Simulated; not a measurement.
Property card for TiSb₂

Method: DFT r2SCAN, scalar-relativistic, plane waves, PAW.

Cutoff 500 eV; k points 8×8×8 on the computed 6-atom cell (Γ-centred); Gaussian smearing, width 0.10 eV; no spin polarisation.

The structure is relaxed at this level of theory with its symmetry kept.

```
CELL_PARAMETERS angstrom
-3.34788 3.34788 2.90229
3.34788 -3.34788 2.90229
3.34788 3.34788 -2.90229
ATOMIC_POSITIONS crystal
Ti 0.25000 0.25000 0.00000
Ti 0.75000 0.75000 0.00000
Sb 0.65178 0.15178 0.80357
Sb 0.15178 0.34822 0.50000
Sb 0.34822 0.84822 0.19643
Sb 0.84822 0.65178 0.50000
```

Problem. Formation energy from the elements' standard states (uncorrected)?

Solution. -0.423 eV/atom.

Problem. Density of states at the Fermi level?

Solution. 0.87 states/eV per cell.

Problem. Löwdin character within 0.5 eV of the Fermi level?

Solution. Ti 3d 59 %, Sb 5p 33 %.

Problem. Bulk modulus?

Solution. 93 GPa.

Problem. Its pressure derivative?

Solution. 4.5.

Problem. Bader charges (e)?

Solution. Ti (2 in the cell) 1.13, Sb (4 in the cell) -0.56.

Spin-orbit coupling is left out, which matters for the bands of heavy elements.

Run times: 8 of the runs behind this (inputs of 2 to 6 atoms) took 15 s to 3.5 min of wall time each (median 3 min), on 1 to 4 threads of Arm Neoverse V2 or Intel Xeon 6975P-C (Granite Rapids), where recorded. Some hosts were shared, so the times are rough. The program was a development build.
